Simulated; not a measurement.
Computed with DFT PBE, scalar-relativistic, plane waves, PAW. Settings: cutoff 420 eV, Γ-centred meshes spaced at most about 0.3 Å⁻¹, and about 0.25 Å⁻¹ or finer for metals (2π included), Gaussian smearing. No spin polarisation.

These are static total energies at zero pressure.

Two relaxed structures of Nb2B3:

1.

```xyz
5
Lattice="2.5045 -4.4120 0.0000 2.5045 4.4120 0.0000 0.0000 0.0000 2.7363" Properties=species:S:1:pos:R:3 pbc="T T T"
Nb    1.2523    2.2060    0.0000
Nb    1.2523   -2.2060    0.0000
B     0.9117    0.0000    0.0000
B     4.0973    0.0000    0.0000
B     2.5045    0.0000    1.3681
```

2.

```xyz
5
Lattice="3.7502 0.0000 0.0000 -1.8751 3.2478 0.0000 0.0000 0.0000 4.6879" Properties=species:S:1:pos:R:3 pbc="T T T"
Nb    1.8751    1.0826    2.3440
Nb    0.0000    2.1652    0.0000
B     0.0000    0.0000    3.2198
B     0.0000    0.0000    1.4681
B     1.8751    1.0826    0.0000
```

Problem. Which would you expect to be lower, and how large is the difference?

Solution. Cell 2 is lower, by 0.85 eV/atom. Cell 1 has space group Cmmm (No. 65), 12.1 Å³/atom and no gap on its mesh; cell 2 has space group P-6m2 (No. 187), 11.4 Å³/atom and no gap. Counting B atoms around Nb (those within 1.25 times the shortest such distance or 1.15 times the sum of covalent radii; a plus sign parts nearer from farther groups; a slash parts the counts of unlike sites), cell 1 has Nb 2 and cell 2 has Nb 8/3+6. Cell 1 and cell 2 both hold B–B pairs. The denser one is the lower, and pressure would at first widen the difference. Even the lower one lies +0.14 eV/atom against the reference forms of the elements (uncorrected), so neither is stable at this level. In cell 1, around Nb lie 2 B at 2.23 Å, 2 Nb at 2.50 Å and 2 Nb at 2.74 Å; B on a site of symmetry 2mm has 1 B at 1.82 Å, 2 B at 2.10 Å and 2 Nb at 2.23 Å; B on a site of symmetry mmm is surrounded by 4 B at 2.10 Å. In cell 2, around Nb on its first site lie 8 B at 2.34 Å; around Nb on its second site lie 3 B at 2.17 Å and 6 B at 2.62 Å; around B on a site of symmetry 3m lie 1 B at 1.75 Å, 3 Nb at 2.34 Å, 3 Nb at 2.62 Å and 3 B at 2.62 Å; 1 more site not described. Both come from invented guesses. Shaken at random and relaxed again, cell 2 falls into a cell with space group Amm2 (No. 38), 297 meV/atom lower, so it is a saddle point or a shallow minimum. The lowest form computed isn't among them: it has space group Cmcm (No. 63), 10.1 Å³/atom, is reached from a Materials Project cell and lies 0.93 eV/atom below the best shown.

Cells without such a test can be saddle points. Some types were kept out of the candidates beforehand, so the set may lack a known form.
